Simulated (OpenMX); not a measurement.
**CrBr2 under changes of volume**

One of the cells (29.557 Å³/atom); the others are scaled copies at fixed shape and fractional positions:

```
CELL_PARAMETERS angstrom
3.74467 -1.83106 0.00000
3.74467 1.83106 0.00000
-0.72685 0.00000 6.46595
ATOMIC_POSITIONS crystal
Br 0.35423 0.35423 0.76677
Br 0.64577 0.64577 0.23323
Cr 0.00000 0.00000 0.00000
```

The cell is a database's computed one.

* Program: OpenMX 3.8.5
* Functional: LDA
* Potentials or basis: OpenMX 2013 LDA set, Br7.0-s3p2d2, Cr6.0-s3p2d2, fixed grid of 40 × 40 × 80 points
* k mesh: 9 × 9 × 5
* Occupations: fermi-dirac, width 0.05 eV
* Spin: collinear spin, ferromagnetic start
* Starting moments: [0.0, 0.0, 3.0] μB

```csv
volume (Å³/atom),energy over the lowest point (meV/atom),largest force (eV/Å)
27.783,0.00,0.112
28.374,7.46,0.131
28.966,17.84,0.259
29.557,30.81,0.389
30.148,46.07,0.512
30.739,?,?
31.330,82.41,0.734
```

**Question.** What does the run at 30.739 Å³/atom give?

**Answer.** Energy over the lowest point 63.36 meV/atom; largest force 0.627 eV/Å.

Worked out: A Birch-Murnaghan fit of order 3 (a polynomial in V^(-2/3)) to the other rows has no minimum within the range. It gives 63.34 meV/atom at 30.739 Å³/atom, against the run's 63.36.

Energies are extrapolated to zero smearing.

Caveats: the basis of atomic orbitals isn't converged, which shifts pressures, moduli and gaps.

Time and hardware: 7 timed runs behind this (LDA single point; inputs of 3 atoms) needed 2.6 to 3.3 min of wall time each (median 2.8 min), on one thread of Arm Neoverse V2. Launch command: `openmx CrBr2.dat -nt 1 > CrBr2.std`. The hosts were shared, so the times are rough.
